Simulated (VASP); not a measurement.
SnP:

```
Sn P
1.0
     0.00000    2.77934    2.77934
     2.77934    0.00000    2.77934
     2.77934    2.77934    0.00000
Sn P
1 1
Cartesian
  2.7793 2.7793 2.7793
  0.0000 0.0000 0.0000
```

The cell comes from a database or a generator and needn't be the stable form of this composition.

* Program: VASP 6.6.1
* Task: single point
* Functional: PBE
* Potentials or basis: VASP PAW PBE potentials, release 64 (Sn_d, P)
* Cutoff: 520 eV
* k mesh: 8 × 8 × 8
* Occupations: fermi-dirac, width 0.05 eV
* Spin: no spin polarisation

On this cell: pressure 1.3 GPa; largest force zero by symmetry; band gap on the k mesh none (metal or under the smearing width).

The same run follows on a disturbed copy (atoms moved at random, drawn with an rms of 0.05 Å):

```
Sn P
1.0
     0.00000    2.77934    2.77934
     2.77934    0.00000    2.77934
     2.77934    2.77934    0.00000
Sn P
1 1
Direct
  0.50049 0.49695 0.49559
  0.98547 0.02026 0.00592
```

Question: What changes?

Answer: The energy (extrapolated to zero smearing) moves by +3.8 meV/atom; pressure 1.5 GPa; largest force 0.161 eV/Å; band gap on the k mesh none (metal or under the smearing width).

Forces on the atoms (eV/Å):
```
Sn   0.156 -0.019  0.034
P   -0.156  0.019 -0.034
```

Stress tensor (GPa, compression positive):
```
 2.27 -0.03  0.05
-0.03  1.15 -0.01
 0.05 -0.01  1.20
```

Cost: of two timed runs behind this (PBE single point; inputs of 2 atoms), the shorter needed 13 s of wall time and the longer 1.9 min, on one MPI rank of Intel Xeon 6975P-C (Granite Rapids). Launch command: `mpirun -np 1 vasp_std > vasp.out`. The hosts were shared with other jobs, which can slow a run.
